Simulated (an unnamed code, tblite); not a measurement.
## A script for HgBr (GFN2-xTB)

These are simulated results from tblite 0.8.0, not measurements. The cell began as a measured structure and was relaxed with r2SCAN+rVV10 in plane waves (unnamed code). All runs are without spin polarisation.

It is tetragonal, I4/mmm (No. 139); a = 4.606 Å, c = 11.261 Å in the conventional setting, 29.86 Å³ an atom. Hg is surrounded by 1 Hg at 2.58 Å and 1 Br at 2.58 Å; Br is surrounded by 1 Hg at 2.58 Å.

tblite solves periodic systems at the zone centre alone, so the script builds a cluster of 2×2×1 conventional cells (32 atoms), which folds in a coarse mesh of k points.

run.py reads:

```python
import json
from ase import Atoms
from ase.build import make_supercell
from ase.units import Bohr, GPa, Hartree
from tblite.interface import Calculator

atoms = Atoms(['Hg', 'Hg', 'Br', 'Br'],
              cell=[[-2.30287, 2.30287, 5.630453], [2.30287, -2.30287, 5.630453], [2.30287, 2.30287, -5.630453]],
              scaled_positions=[[0.114459, 0.114459, 0.0], [0.885541, 0.885541, 0.0], [0.344004, 0.344004, -0.0], [0.655996, 0.655996, -0.0]],
              pbc=True)
cluster = make_supercell(atoms, [[0, 2, 2], [2, 0, 2], [1, 1, 0]])
calc = Calculator('GFN2-xTB', cluster.numbers, cluster.positions / Bohr, lattice=cluster.cell[:] / Bohr, periodic=cluster.pbc)
calc.set('temperature', 0.02 / Hartree)
calc.set('max-iter', 150)
res = calc.singlepoint()
levels = res.get('orbital-energies') * Hartree
nv = round(res.get('orbital-occupations').sum() / 2)
cells = len(cluster) // len(atoms)
out = {'energy_per_cell': res.get('energy') * Hartree / cells, 'homo': levels[nv - 1], 'lumo': levels[nv],
       'stress': (-res.get('virial') * Hartree / cluster.get_volume() / GPa).tolist(), 'charges': res.get('charges')[:len(atoms)].tolist(), 'electrons': 2 * nv / cells}
json.dump(out, open('results.json', 'w'))
for key, value in out.items():
    print(key, value)
```

Command: `python run.py`.

Output:

```
------------------------------------------------------------
  cycle        total energy    energy error   density error
------------------------------------------------------------
      1     -78.60169835984  -7.8696661E+01   5.4186948E-01
      2     -79.16512714806  -5.6342879E-01   2.4478690E-01
      3     -79.23869646130  -7.3569313E-02   6.9560289E-02
      4     -79.24374823446  -5.0517732E-03   3.9405514E-02
      5     -79.24478315984  -1.0349254E-03   3.1410041E-02
      6     -79.24645691477  -1.6737549E-03   1.8535428E-02
      7     -79.24650940366  -5.2488890E-05   6.7827322E-03
      8     -79.24653801074  -2.8607077E-05   4.0349572E-03
      9     -79.24653933067  -1.3199312E-06   2.5296300E-03
     10     -79.24654106234  -1.7316673E-06   1.0187512E-04
     11     -79.24654106632  -3.9880064E-09   6.4506772E-06
------------------------------------------------------------

energy_per_cell -269.55102750645034
homo -9.130587816016702
lumo -6.585862064120315
stress [[5.482718264734162, 2.6311401915692336e-06, -3.734419778375056e-15], [2.631140191569493e-06, 5.482718264734194, 7.439346035275233e-15], [-3.726149453031591e-15, 7.479951790249106e-15, 8.182983293270068]]
charges [0.2816852973157247, 0.281685297305757, -0.2816998436700924, -0.281699843684469]
electrons 18.0
```

The cycle table is in hartree for the whole cluster, and the lines after it are in eV (the energy for one cell). The printed stress is in GPa and positive in compression, and the pressure is its mean diagonal.

GFN2-xTB gives a gap of 2.54 eV. On the same cell, plane-wave PBE (unnamed code, 8×8×8 k points and the special points) gives a gap of 1.84 eV and r2SCAN a gap of 2.18 eV; on shared hosts these took about 14 and 34 core-seconds on the 4-atom cell. Spin-orbit coupling, left out in all these runs, can cut or reorder the gap by tenths of an eV, up to about 1 eV with Pb or Bi. xTB was fitted to molecules, so gaps, charges and pressures of solids can be far off, and the gap also depends on the size of the cluster.

The same script was run on cells scaled at fixed shape and fractional coordinates:

```tsv
volume (Å³/atom)	energy (meV/atom)	pressure (GPa, positive in compression)	gap (eV)
26.28	211.8	13.22	3.01
28.07	87.0	9.26	2.77
29.86	0.0	6.38	2.54
31.65	-59.1	4.23	2.34
33.44	-97.0	2.61	2.16
```

The minimum lies beyond the largest of these volumes.

xTB was fitted mostly to molecules, and a small cluster samples few k points, so gaps, pressures and kinks along a curve can be far from a solid's.

Spin-orbit coupling is left out; in compounds of Pb, Bi, Tl or Hg it can lower a gap by up to about 1 eV, split its edges or invert the bands.
